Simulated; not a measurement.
Co₃W: what a change does to the field gradients

Base: a COD entry whose atoms were relaxed with PBE, the cell held.

```xyz
8
Lattice="5.1200 0.0000 0.0000 -2.5600 4.4341 0.0000 0.0000 0.0000 4.1200" Properties=species:S:1:pos:R:3 pbc="T T T"
Co    2.5600    2.9950    1.0300
Co   -1.3138    3.7145    3.0900
Co    1.2462    0.7195    1.0300
Co    0.0000    1.4390    3.0900
Co    3.8738    0.7195    1.0300
Co    1.3138    3.7145    3.0900
W     0.0000    2.9560    1.0300
W     2.5600    1.4780    3.0900
```

Sites (sets of like atoms) are named by element and the number of their first atom in this list.

Method: Kohn–Sham DFT, PBE, plane waves and PAW, scalar-relativistic, collinear spin, 420 eV cutoff, Γ-centred 11×11×11 k-points, Fermi–Dirac smearing 0.05 eV. Start moments as typed (μB): 2 on each Co, none on the rest.

(1) Variant: z compressed by 2 %, ions relaxed. What happens to the gradients (10²¹ V/m²)?

Results:

(1) 

| site | atoms | V_zz base | η base | V_zz variant | η variant |
| --- | --- | --- | --- | --- | --- |
| Co | 1, 2, 3, 4, 5, … | -1.36 | 0.05 | -1.69 | 0.49 |
| W | 7, 8 | -3.82 | 0.00 | -4.83 | 0.00 |

The largest change of V_zz is on W, from -3.82 to -4.83. In per cent, |V_zz| changes by +27 on W (all sites that start above 2). Where |V_zz| stays above 0.1, η moves most on Co, from 0.05 to 0.49.

With no gap above 0.1 eV, as in a metal, the gradients converge slowly in k; expect changes of a tenth or more on a denser mesh. Without spin–orbit coupling the gradients at and beside W can be off by some per cent, at some sites by more. With these PAW files V_zz is typically within 2 to 3 % of all-electron values, but misses above 10 % occur on Co. The run lost most of its start moments on Co; a state with other moments may lie lower. The magnetic order is the one that the run reached from its start moments, not necessarily the measured one (the real compound may not order at all).

Of two timed runs behind this (inputs of 8 atoms), the shorter took 3.6 min of wall time and the longer 4 min, on one thread of Intel Xeon 6975P-C (Granite Rapids). Launch command: `dft run input.yaml --threads 1 --pin off --max-ram 3072MiB --backend cpu --events-out ev --progress --plain --runs-dir out`. The hosts were shared with other jobs. The program was a development build.
